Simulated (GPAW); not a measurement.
# CdTe (F-43m) in GPAW: notebook

Aim: see how the results for CdTe move with the level of theory and the settings. Levels: r2SCAN, TB-mBJ. Tasks: equation of state, single point.

Program: GPAW 26.7.0. These are calculated values, not measurements. Logs are shortened: lines on timing, memory, paths and dates and some standing lists are left out, and cuts for length are marked. The log counts tension as positive stress, the text compression.

**What was measured.**

A printed reference work, data compilation reports, for a bulk crystal of CdTe at 0 K: band gap 1.607 eV.

How close the calculation comes is told below.

### Step 1. The structure

It takes space group F-43m (No. 216, cubic). The conventional cell has a = 6.410 Å, b = 6.410 Å, c = 6.410 Å, α = 90.00°, β = 90.00°, γ = 90.00°. Te (site symmetry -43m) is surrounded by 4 Cd at 2.78 Å. Cd (site symmetry -43m) is surrounded by 4 Te at 2.78 Å.

### Step 2. Equation of state, r2SCAN

File run.py:

```python
from ase import Atoms
from ase.eos import EquationOfState
from ase.io import Trajectory
from ase.units import GPa
from gpaw import GPAW, PW

atoms = Atoms(['Te', 'Cd'],
              cell=[[0.0, 3.205, 3.205],
                    [3.205, 0.0, 3.205],
                    [3.205, 3.205, 0.0]],
              scaled_positions=[[0.75, 0.75, 0.75],
                                [0.0, 0.0, 0.0]],
              pbc=True)

traj = Trajectory('eos.traj', 'w')
volumes, energies = [], []
for x in [0.94, 0.96, 0.98, 1.0, 1.02, 1.04, 1.06]:
    a = atoms.copy()
    a.set_cell(atoms.cell * x**(1 / 3), scale_atoms=True)
    calc = GPAW(mode=PW(600),
                xc='MGGA_X_R2SCAN+MGGA_C_R2SCAN',
                kpts={'size': (7, 7, 7), 'gamma': True},
                occupations={'name': 'fermi-dirac', 'width': 0.05},
                nbands=18,
                convergence={'density': 1e-05, 'energy': 1e-05},
                maxiter=150,
                txt=f'eos-{x:.2f}.txt')
    a.calc = calc
    energies.append(a.get_potential_energy(force_consistent=True))
    volumes.append(a.get_volume())
    p = -a.get_stress()[:3].mean() / GPa
    calc.write(f'eos-{x:.2f}.gpw')
    traj.write(a)
    print(f'{x:.2f} {volumes[-1]:10.4f} A^3 {energies[-1]:14.6f} eV {p:9.3f} GPa', flush=True)

v0, e0, B = EquationOfState(volumes, energies, eos='birchmurnaghan').fit()
print(f'V0 = {v0:.4f} A^3, E0 = {e0:.6f} eV, B0 = {B / GPa:.2f} GPa')
```

Potentials or basis: GPAW PAW data sets (gpaw-data 1.2.1), pw.

On the command line:

```bash
OMP_NUM_THREADS=1 python run.py
```

Log:

```text
__  _  _
 | _ |_)|_||  |
 |__||  | ||/\| - 26.7.0

Input parameters:
  mode=PW(ecut=600.0),
  convergence={'density': 1e-05, 'energy': 1e-05},
  kpts=MonkhorstPack(size=(7, 7, 7), gamma=True),
  maxiter=150,
  nbands=18,
  occupations=Occupations(name='fermi-dirac', width=0.05),
  xc=XC(name='MGGA_X_R2SCAN+MGGA_C_R2SCAN')

Diagonalizing LCAO Hamiltonian
Converting LCAO to pw mode

                     Te

       Cd

Atoms  # Å, Bohr magnetons
|   | symbol |        x |        y |        z |    initial magnetic moments |
|---|--------|----------|----------|----------|-----------------------------|
| 0 |     Te | 4.742526 | 4.742526 | 4.742526 | ( 0.0000,  0.0000,  0.0000) |
| 1 |     Cd | 0.000000 | 0.000000 | 0.000000 | ( 0.0000,  0.0000,  0.0000) |

Unit cell  # Å
| periodic |        x |        y |        z |  lengths |    angles |
|----------|----------|----------|----------|----------|-----------|
|      yes | 0.000000 | 3.161684 | 3.161684 | 4.471296 | 60.000000 |
|      yes | 3.161684 | 0.000000 | 3.161684 | 4.471296 | 60.000000 |
|      yes | 3.161684 | 3.161684 | 0.000000 | 4.471296 | 60.000000 |

Number of symmetries: 24
Symmetry operations  # r_c * U_cc + t_c -> r_c
|    | kind |            matrix            |
|----|------|------------------------------|
|  0 |  E   |  1, 0, 0,  0, 1, 0,  0, 0, 1 |
|  1 |  σ   |  1, 0, 0,  0, 0, 1,  0, 1, 0 |
|  2 |  σ   |  1, 0,-1,  0, 1,-1,  0, 0,-1 |
|  3 |  C3  |  1, 0,-1,  0, 0,-1,  0, 1,-1 |
|  4 |  C3  |  1,-1, 0,  0,-1, 1,  0,-1, 0 |
|  5 |  σ   |  1,-1, 0,  0,-1, 0,  0,-1, 1 |
|  6 |  σ   |  0, 1, 0,  1, 0, 0,  0, 0, 1 |
|  7 |  C3  |  0, 1, 0,  0, 0, 1,  1, 0, 0 |
|  8 |  C2  |  0, 1,-1,  1, 0,-1,  0, 0,-1 |
|  9 |  S4  |  0, 1,-1,  0, 0,-1,  1, 0,-1 |
| 10 |  C3  |  0, 0, 1,  1, 0, 0,  0, 1, 0 |
| 11 |  σ   |  0, 0, 1,  0, 1, 0,  1, 0, 0 |
| 12 |  S4  |  0, 0,-1,  1, 0,-1,  0, 1,-1 |
| 13 |  C3  |  0, 0,-1,  0, 1,-1,  1, 0,-1 |
| 14 |  S4  |  0,-1, 1,  1,-1, 0,  0,-1, 0 |
| 15 |  C2  |  0,-1, 1,  0,-1, 0,  1,-1, 0 |
| 16 |  C3  |  0,-1, 0,  1,-1, 0,  0,-1, 1 |
| 17 |  S4  |  0,-1, 0,  0,-1, 1,  1,-1, 0 |
| 18 |  S4  | -1, 1, 0, -1, 0, 1, -1, 0, 0 |
| 19 |  C3  | -1, 1, 0, -1, 0, 0, -1, 0, 1 |
| 20 |  C3  | -1, 0, 1, -1, 1, 0, -1, 0, 0 |
| 21 |  S4  | -1, 0, 1, -1, 0, 0, -1, 1, 0 |
| 22 |  σ   | -1, 0, 0, -1, 1, 0, -1, 0, 1 |
| 23 |  C2  | -1, 0, 0, -1, 0, 1, -1, 1, 0 |

BZ-sampling:
  Number of BZ points: 343
  Number of IBZ points: 20

  Monkhorst-Pack size: [7, 7, 7]
  Monkhorst-Pack shift: [0, 0, 0]

K-points  # in reciprocal-cell coordinates
|     |                                coordinates |     weight |
|-----|--------------------------------------------|------------|
|   0 | (  0.00000000,   0.00000000,   0.00000000) | 0.00291545 |
|   1 | (  0.14285714,   0.14285714,   0.00000000) | 0.01749271 |
|   2 | (  0.14285714,   0.14285714,   0.14285714) | 0.02332362 |
|   3 | (  0.28571429,   0.14285714,   0.14285714) | 0.03498542 |
|   4 | (  0.28571429,   0.28571429,   0.00000000) | 0.01749271 |
|   5 | (  0.28571429,   0.28571429,   0.14285714) | 0.06997085 |
|   6 | (  0.28571429,   0.28571429,   0.28571429) | 0.02332362 |
|   7 | (  0.42857143,  -0.28571429,  -0.28571429) | 0.03498542 |
|   8 | (  0.42857143,   0.28571429,  -0.42857143) | 0.13994169 |
|   9 | (  0.42857143,   0.28571429,  -0.28571429) | 0.06997085 |
| ... |                                            |            |
|  19 | (  0.42857143,   0.42857143,   0.42857143) | 0.02332362 |

Plane wave coefficients: 2129
Cutoff: 600.0 eV

Spin-components: 1 (collinear spins)
Bands:           18
Projectors:      11
Spin-degeneracy: 2
Datatype:        complex128

Parallelization:
  kpt:    1
  domain: 1
  band:   1

Density:
  Valence electrons: 18.0
  Components: 1
  Grid points: [27 27 27]
  Charge: 0.0  # |e|

Potential:
  Grid points: [27 27 27]

species:
  Te:
    name:    Tellurium
    Z:       52.0
    valence: 6
    core:    46
    charge:  0.0  # [|e|]
    compensation charges:
      type: gauss
      rc: 0.36  # [Å]
      lmax: 2
    cutoffs:
      filter: 2.09  # [Å]
      core: 3.17  # [Å]
    projectors
    | kind |    occ | energy [eV] | rcut [Å] |
    |------|--------|-------------|----------|
    |   5s |  2.000 |     -15.089 |    1.180 |
    |   5p |  4.000 |      -5.955 |    1.196 |
    |    s |        |      12.123 |    1.180 |
    |    p |        |      21.256 |    1.196 |
    |    d |        |       0.000 |    1.238 |

    Using partial waves for Te as LCAO basis

  Cd:
    name:    Cadmium
    Z:       48.0
    valence: 12
    core:    36
    charge:  0.0  # [|e|]
    compensation charges:
      type: gauss
      rc: 0.38  # [Å]
      lmax: 2
    cutoffs:
      filter: 2.12  # [Å]
      core: 2.62  # [Å]
    projectors
    | kind |    occ | energy [eV] | rcut [Å] |
    |------|--------|-------------|----------|
    |   5s |  2.000 |      -5.655 |    1.191 |
    |   5p |  0.000 |      -1.186 |    1.228 |
    |   4d | 10.000 |     -11.739 |    1.164 |
    |    s |        |      21.556 |    1.191 |
    |    p |        |      26.026 |    1.228 |
    |    d |        |      15.473 |    1.164 |

    Using partial waves for Cd as LCAO basis

Reference energy: -336963.801770  # eV

eigensolver:
  PPCG
  Converge bands: occupied
  niter=2

density mixing:
  MSR1-Mixer
  Pratt-step length: 0.05
  Maximum mixing coefficient: 0.75
  Old densities: 10
  SVD Regularization: 0.005
  Good broyden scale: 1.0
  Trust region scale: 1.0
  Backstep threshold: 4.0
  History deletion threshold: 6.0
  Fourier metric: weight=20.0, sigma=0.015

occupation numbers:
  Fermi-Dirac:
    width: 0.0500  # eV

poisson solver:
  ecut: 4800.0  # eV

xc functional:
  name: MGGA_X_R2SCAN+MGGA_C_R2SCAN with 2 nearest neighbor stencil

convergence criteria:
- Maximum integral of absolute [dens]ity change: 1e-05 electrons / valence electron
- Maximum [total energy] change in last 3 cyles: 1e-05 eV / valence electron
- Maximum integral of absolute [eigenst]ate change: 4e-08 eV^2 / valence electron
maximum number of iterations: 150

SCF iterations
|iter     | |      energy | eigst |  dens |
|---------|-|-------------|-------|-------|
|iter:   1| |  -36.113422 | -0.27 |       |
|iter:   2| |  -34.325154 | -1.23 | -1.31 |
|iter:   3| |  -34.314315 | -1.84 | -1.28 |
|iter:   4| |  -34.295104 | -2.60 | -1.46 |
|iter:   5| |  -34.277381 | -2.99 | -1.59 |
|iter:   6| |  -34.278480 | -4.20 | -2.30 |
|iter:   7| |  -34.278651 | -4.85 | -2.65 |
|iter:   8| |  -34.278668 | -6.25 | -3.21 |
|iter:   9| |  -34.278668c| -6.51 | -3.44 |
|iter:  10| |  -34.278668c| -8.32c| -4.73 |
|iter:  11| |  -34.278668c| -7.92c| -5.08c|

Converged in 11 steps
Energy contributions relative to reference atoms: (reference = -336963.801770)

Energy contributions:
  Kinetic:          29.044209
  Coulomb:         -25.399253
  Zero:             -0.011723
  External:          0.000000
  Xc:              -37.911901
  Entropy:          -0.000000
  Spinorbit:         0.000000
  ----------------------------
  Free energy:     -34.278668
  Extrapolated:    -34.278668

dipole moment: (-16.065714, -16.065714, -16.065714)  # |e|*Ang

Fermi level: 5.093
Eigenvalues  # (at kpt = [0.000, 0.000, 0.000])
| band index |      eig [eV] | occ [0-2] |
|------------|---------------|-----------|
|          0 |        -7.687 |     2.000 |
|          1 |        -4.507 |     2.000 |
|          2 |        -4.507 |     2.000 |
|          3 |        -4.507 |     2.000 |
|          4 |        -4.150 |     2.000 |
|          5 |        -4.150 |     2.000 |
[... 10 lines left out ...]
|         16 |        14.986 |     0.000 |
|         17 |        14.986 |     0.000 |

Gap: 1.506 eV
Transition (v -> c):
  (s=0, k=0, n=8, [0.00, 0.00, 0.00]) -> (s=0, k=0, n=9, [0.00, 0.00, 0.00])
No difference between direct/indirect transitions

Stress tensor  # eV/Ang^3
|         x |         y |         z |
|-----------|-----------|-----------|
| -0.033029 |  0.000000 |  0.000000 |
|  0.000000 | -0.033029 |  0.000000 |
|  0.000000 |  0.000000 | -0.033029 |

# Writing to eos-0.96.gpw (mode='')
```

It took 16 min on 1 thread of Intel Xeon at 2.50GHz (Skylake/Cascade Lake), shared host; peak memory 0.96 GiB.

What came out:

```yaml
Equilibrium_volume: "35.03 Å³/atom (rough: see the caveat)"
Bulk_modulus: 41 GPa (rough)
```

Energy against volume, from the lowest point:
| volume (Å³/atom) | energy (meV/atom) |
| --- | --- |
| 30.947 | 76.10 |
| 31.605 | 51.42 |
| 32.263 | 32.25 |
| 32.922 | 17.98 |
| 33.580 | 8.15 |
| 34.239 | 2.29 |
| 34.897 | 0.00 |

Caveat: the minimum lies near or beyond the end of the volumes run; the PAW data sets were made with another functional, which shifts forces and pressure a little. Spin-orbit coupling is left out, which matters for the levels of Te.

### Step 3. Single point, TB-mBJ

File run.py:

```python
from ase import Atoms
from ase.dft.bandgap import bandgap
from ase.io import write
from gpaw import GPAW, PW

atoms = Atoms(['Te', 'Cd'],
              cell=[[0.0, 3.205, 3.205],
                    [3.205, 0.0, 3.205],
                    [3.205, 3.205, 0.0]],
              scaled_positions=[[0.75, 0.75, 0.75],
                                [0.0, 0.0, 0.0]],
              pbc=True)

calc = GPAW(mode=PW(600),
            xc='TB09',
            kpts={'size': (8, 8, 8), 'gamma': True},
            occupations={'name': 'fermi-dirac', 'width': 0.05},
            nbands=18,
            convergence={'density': 1e-05, 'energy': 1e-05},
            eigensolver='cg',
            maxiter=150,
            txt='gpaw.txt')
atoms.calc = calc
energy = atoms.get_potential_energy()
calc.write('gs.gpw')
write('result.traj', atoms)
print('Fermi level:', round(calc.get_fermi_level(), 4), 'eV')
print(f'Gap: {bandgap(calc)[0]:.4f} eV, direct: {bandgap(calc, direct=True)[0]:.4f} eV')
```

Potentials or basis: GPAW PAW data sets for LDA (gpaw-data 1.2.1), pw.

On the command line:

```bash
OMP_NUM_THREADS=1 python run.py
```

Run time: 2.8 min. Hardware: 1 thread of Intel Xeon at 2.50GHz (Skylake/Cascade Lake), shared host; peak memory 0.33 GiB.

It converged, with:

* Band gap on the k mesh: 1.90 eV, direct

Levels at points of the mesh, in eV from the valence-band top:
| k point | band 5 | band 6 | band 7 | band 8 | band 9 | band 10 | band 11 | band 12 | band 13 | band 14 |
| --- | --- | --- | --- | --- | --- | --- | --- | --- | --- | --- |
| (0.00, 0.00, 0.00) | -8.18 | -8.18 | 0.00 | 0.00 | 0.00 | 1.90 | 5.15 | 5.15 | 5.15 | 8.55 |
| (0.50, 0.50, 0.00) | -8.15 | -7.60 | -4.06 | -1.82 | -1.82 | 3.22 | 3.27 | 9.79 | 10.03 | 10.03 |
| (0.50, 0.50, 0.50) | -8.17 | -7.78 | -4.22 | -0.75 | -0.75 | 2.65 | 5.66 | 5.66 | 7.98 | 9.61 |

Caveat: a model potential gives levels but no total energy; the PAW data sets were made with another functional, which shifts forces and pressure a little; spin-orbit coupling is left out, which moves the levels of the heavy elements.

### Step 4. How close it comes

Step 3. Measured gap of CdTe: 1.607 eV (0 K; a printed reference work, data compilation). This calculation gives 1.90 eV (+0.29 eV). Spin-orbit coupling on Cd, Te is left out. The value is that of TB-mBJ, without temperature or zero-point motion.
